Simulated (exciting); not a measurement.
# NbRh (Pmma) in exciting: reference runs

Reference runs on NbRh: the cell as given.

Everything below comes from runs of exciting sodium. Logs are shortened: lines on timing, memory, paths and dates and some standing lists are left out, and cuts for length are marked.

### Step 1. The crystal as given

It takes space group Pmma (No. 51, orthorhombic). Conventional cell: a = 4.510 Å, b = 2.813 Å, c = 4.808 Å, α = 90.00°, β = 90.00°, γ = 90.00°. Rh (site symmetry mm2) is surrounded by 8 Nb at 2.74 to 2.83 Å and 4 Rh at 2.80 to 2.81 Å. Around Nb (site symmetry mm2) lie 8 Rh at 2.74 to 2.83 Å and 4 Nb at 2.81 to 2.85 Å.

### Step 2. Single point, PBEsol

input.xml reads:

```xml
<input>
  <title>NbRh</title>
  <structure speciespath="./" tshift="false">
    <crystal scale="1">
      <basevect>8.522664822062 0.000000000000 0.000000000000</basevect>
      <basevect>0.000000000000 5.315799588572 0.000000000000</basevect>
      <basevect>0.000000000000 0.000000000000 9.085803207201</basevect>
    </crystal>
    <species speciesfile="Rh.xml" rmt="2.3">
      <atom coord="0.750000000000 0.500000000000 0.328000000000"/>
      <atom coord="0.250000000000 0.500000000000 0.672000000000"/>
    </species>
    <species speciesfile="Nb.xml" rmt="2.3">
      <atom coord="0.750000000000 0.000000000000 0.818000000000"/>
      <atom coord="0.250000000000 0.000000000000 0.182000000000"/>
    </species>
  </structure>
  <groundstate do="fromscratch" ngridk="6 9 6" rgkmax="9" gmaxvr="14" lmaxapw="10" lmaxmat="10" lmaxvr="8" xctype="GGA_PBE_SOL" stype="Fermi Dirac" swidth="0.00183747" nempty="30" ValenceRelativity="iora*" epsengy="1e-05" epspot="1e-05" maxscl="60" tforce="true" outputlevel="normal"/>
</input>
```

Potentials or basis: all-electron LAPW+lo, shipped species files, valence relativity iora*.

Launch:

```sh
$ OMP_NUM_THREADS=1 exciting_smp
```

INFO.OUT:

```text
================================================================================
EXCITING SODIUM started
[... 10 lines left out ...]

 Lattice vectors (cartesian) :
      8.5226648221      0.0000000000      0.0000000000
      0.0000000000      5.3157995886      0.0000000000
      0.0000000000      0.0000000000      9.0858032072

 Reciprocal lattice vectors (cartesian) :
      0.7372324781      0.0000000000      0.0000000000
      0.0000000000      1.1819831057      0.0000000000
      0.0000000000      0.0000000000      0.6915387846

 Unit cell volume                           :     411.6302986591
 Brillouin zone volume                      :       0.6026043619

 Species :    1 (Rh)
     parameters loaded from                 :    Rh.xml
     name                                   :    rhodium
     nuclear charge                         :     -45.00000000
     electronic charge                      :      45.00000000
     atomic mass                            :  187585.25100000
     muffin-tin radius                      :       2.30000000
     # of radial points in muffin-tin       :     400

     atomic positions (lattice) :
       1 :   0.75000000  0.50000000  0.32800000
       2 :   0.25000000  0.50000000  0.67200000

 Species :    2 (Nb)
     parameters loaded from                 :    Nb.xml
     name                                   :    niobium
     nuclear charge                         :     -41.00000000
     electronic charge                      :      41.00000000
     atomic mass                            :  169357.97030000
     muffin-tin radius                      :       2.30000000
     # of radial points in muffin-tin       :     400

     atomic positions (lattice) :
       1 :   0.75000000  0.00000000  0.81800000
       2 :   0.25000000  0.00000000  0.18200000

 Total number of atoms per unit cell        :       4

 Spin treatment                             :    spin-unpolarised

 Number of Bravais lattice symmetries       :       8
 Number of crystal symmetries               :       4

 k-point grid                               :       6    9    6
 Total number of k-points                   :     100
 k-point set is reduced with crystal symmetries

 R^MT_min * |G+k|_max (rgkmax)              :       9.00000000
[... 20 lines left out ...]

 Maximum Hamiltonian size                   :     488
 Maximum number of plane-waves              :     436
 Total number of local-orbitals             :      52

 Exchange-correlation type                  :      22
     PBEsol, Phys. Rev. Lett. 100, 136406 (2008)
     Generalised gradient approximation (GGA)

[... 20 lines left out ...]
+ SCF iteration number :    1                                                  +
++++++++++++++++++++++++++++++++++++++++++++++++++++++++++++++++++++++++++++++++
 Total energy                               :    -17169.38255011
 _______________________________________________________________
 Fermi energy                               :         0.50096208
 Kinetic energy                             :     17892.82973769
 Coulomb energy                             :    -34555.92441384
 Exchange energy                            :      -496.02286376
 Correlation energy                         :       -10.26501020
[... 507 lines left out ...]
 RMS change in effective potential (target) :  0.898829E-08  ( 0.100000E-04)
 Absolute change in total energy   (target) :  0.102908E-05  ( 0.100000E-04)
 Charge distance                   (target) :  0.977701E-09  ( 0.100000E-04)
 Abs. change in max-nonIBS-force   (target) :  0.889731E-07  ( 0.500000E-04)

++++++++++++++++++++++++++++++++++++++++++++++++++++++++++++++++++++++++++++++++
| Convergency criteria checked for the last 2 iterations                       +
| Convergence targets achieved. Performing final SCF iteration                 +
++++++++++++++++++++++++++++++++++++++++++++++++++++++++++++++++++++++++++++++++
 Total energy                               :    -17202.64949933
 _______________________________________________________________
 Fermi energy                               :         0.47540517
 Kinetic energy                             :     17872.95252177
 Coulomb energy                             :    -34568.44282937
 Exchange energy                            :      -496.89303996
 Correlation energy                         :       -10.26615176

 DOS at Fermi energy (states/Ha/cell)       :       130.58018503

 Electron charges :
     core                                   :       112.00000000
     core leakage                           :         0.00001855
     valence                                :        60.00000000
     interstitial                           :         8.58459878
     charge in muffin-tin spheres :
                  atom     1    Rh          :        43.28321072
                  atom     2    Rh          :        43.28321072
                  atom     3    Nb          :        38.42448989
                  atom     4    Nb          :        38.42448989
     total charge in muffin-tins            :       163.41540122
     total charge                           :       172.00000000

++++++++++++++++++++++++++++++++++++++++++++++++++++++++++++++++++++++++++++++++
+ Self-consistent loop stopped                                                 +
++++++++++++++++++++++++++++++++++++++++++++++++++++++++++++++++++++++++++++++++
 STATE.OUT is written

--------------------------------------------------------------------------------
- Writing atomic positions and forces                                          -
--------------------------------------------------------------------------------

 Atomic positions (lattice) :
 atom     1  Rh  :     0.75000000    0.50000000    0.32800000
 atom     2  Rh  :     0.25000000    0.50000000    0.67200000
 atom     3  Nb  :     0.75000000    0.00000000    0.81800000
 atom     4  Nb  :     0.25000000    0.00000000    0.18200000

 Total atomic forces including IBS (cartesian) :
 atom     1  Rh  :    -0.00000472    0.00000000   -0.01277672
 atom     2  Rh  :     0.00000472    0.00000000    0.01277672
 atom     3  Nb  :    -0.00000355    0.00000000   -0.00769661
 atom     4  Nb  :     0.00000355    0.00000000    0.00769661

 Atomic force components including IBS (cartesian) :
 atom     1  Rh  :    -0.00001894    0.00000000    0.10635481   HF force
                 :     0.00001296    0.00000000   -0.10120627   core correction
                 :     0.00000125    0.00000000   -0.01792526   IBS correction
 atom     2  Rh  :     0.00001894   -0.00000000   -0.10635481   HF force
                 :    -0.00001296    0.00000000    0.10120627   core correction
                 :    -0.00000125    0.00000000    0.01792526   IBS correction
 atom     3  Nb  :    -0.00000154    0.00000000   -0.01863869   HF force
                 :    -0.00000059   -0.00000000    0.01255578   core correction
                 :    -0.00000142    0.00000000   -0.00161370   IBS correction
 atom     4  Nb  :     0.00000154    0.00000000    0.01863869   HF force
                 :     0.00000059    0.00000000   -0.01255578   core correction
                 :     0.00000142    0.00000000    0.00161370   IBS correction

********************************************************************************
[... 7 lines left out ...]
| EXCITING SODIUM stopped                                                      =
================================================================================
```

WARNINGS.OUT:

```text
Inversion symmetry is present. Consider using input%groundstate%solver%type = "inversionsymmetry"
```

Wall time 15 min (1 thread of Arm Neoverse V1, shared host); peak memory 0.2 GiB.

Results:

- Free energy: -468107.9783 eV
- Largest force: 0.657 eV/Å
- Band gap on the k mesh: none (metal or under the smearing width)
- All electrons inside the program's atomic spheres: Rh 43.28; Nb 38.42 (radii Rh 2.3, Nb 2.3 bohr)

Forces on the atoms (eV/Å):
```
Rh   0.000  0.000 -0.657
Rh   0.000  0.000  0.657
Nb   0.000  0.000 -0.396
Nb   0.000  0.000  0.396
```

Levels at points of the mesh, in eV from the Fermi level:
```tsv
k point	band 28	band 29	band 30	band 31	band 32	band 33
(0.00, 0.00, 0.00)	-1.26	-0.61	-0.13	-0.12	0.28	1.47
(0.50, 0.00, 0.00)	-1.15	-1.13	-1.13	1.09	1.09	1.75
(0.00, 0.00, 0.50)	-1.53	-1.16	-1.03	-0.62	-0.33	0.15
(0.50, 0.00, 0.50)	-1.53	-1.04	-1.04	-0.90	-0.90	1.77
```

Caveat: the log's total energy holds no entropy term; the free energy is that total less TS from the occupations.
